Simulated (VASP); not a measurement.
Runs of VASP 6.6.1 on SiC (Moissanite 3C). The structure is cubic, space group F-43m (No. 216). Conventional cell: a = 4.358 Å, b = 4.358 Å, c = 4.358 Å, α = 90.00°, β = 90.00°, γ = 90.00°. Si (site symmetry -43m) is surrounded by 4 C at 1.89 Å. C (site symmetry -43m) has 4 Si at 1.89 Å as nearest neighbours. 

```tsv
level	potentials or basis	other keys	gap on the mesh (eV)	pressure (GPa)	relaxed volume (Å³/atom)
LDA	VASP PAW LDA potentials, release 64 (Si, C)	-	1.29	0.0	10.15
SCAN	VASP PAW PBE potentials, release 64 (Si, C)	-	1.71	0.0	(b)
optB88-vdW	VASP PAW PBE potentials, release 64 (Si, C)	-	1.55	0.0	10.50
AM05	VASP PAW PBE potentials, release 64 (Si, C)	-	1.23	0.0	10.32
rev-vdW-DF2	VASP PAW PBE potentials, release 64 (Si, C)	-	1.40	0.0	10.44
PBE	VASP PAW PBE potentials, release 64 (Si, C)	-	(a)	0.0	10.49
PW91	VASP PAW PBE potentials, release 64 (Si, C)	-	1.41	0.0	10.50
RPBE	VASP PAW PBE potentials, release 64 (Si, C)	-	(c)	0.0	10.63
PBEsol	VASP PAW PBE potentials, release 64 (Si, C)	-	1.23	0.0	-
LDA	VASP PAW LDA potentials, release 64 (Si, C)	ISYM = 1; NBANDS = 8	1.29	0.0	10.15
r2SCAN	VASP PAW PBE potentials, release 64 (Si, C)	-	1.72	0.0	10.32
revPBE	VASP PAW PBE potentials, release 64 (Si, C)	-	1.38	0.0	10.60
```

Alike in all rows: task relaxation of cell and atoms; no spin polarisation; cell relaxed; k mesh 10 × 10 × 10; cutoff (eV) 600; smearing fermi-dirac 0.05 eV.

Question: Estimate the missing entries.

Answer: (a) 1.37; (b) 10.30; (c) 1.39.

Caveats: the PAW data sets were made with another functional, which shifts forces and pressure a little (some runs); the relaxation stopped at its first step, so nothing moved (some runs).

A k mesh can miss the band edges.

Timing: 12 timed runs behind this (inputs of 2 atoms) took 6 to 75 s of wall time each (median 12 s), on one MPI rank of Intel Xeon 6975P-C (Granite Rapids). For example: PBEsol cell relaxation, 6 s; PBE cell relaxation, 11 s; revPBE cell relaxation, 11 s; AM05 cell relaxation, 12 s; rev-vdW-DF2 cell relaxation, 53 s; SCAN cell relaxation, 75 s. Launch command: `mpirun -np 1 vasp_std > vasp.out`. This isn't a like-for-like benchmark. The hosts were shared with other jobs.
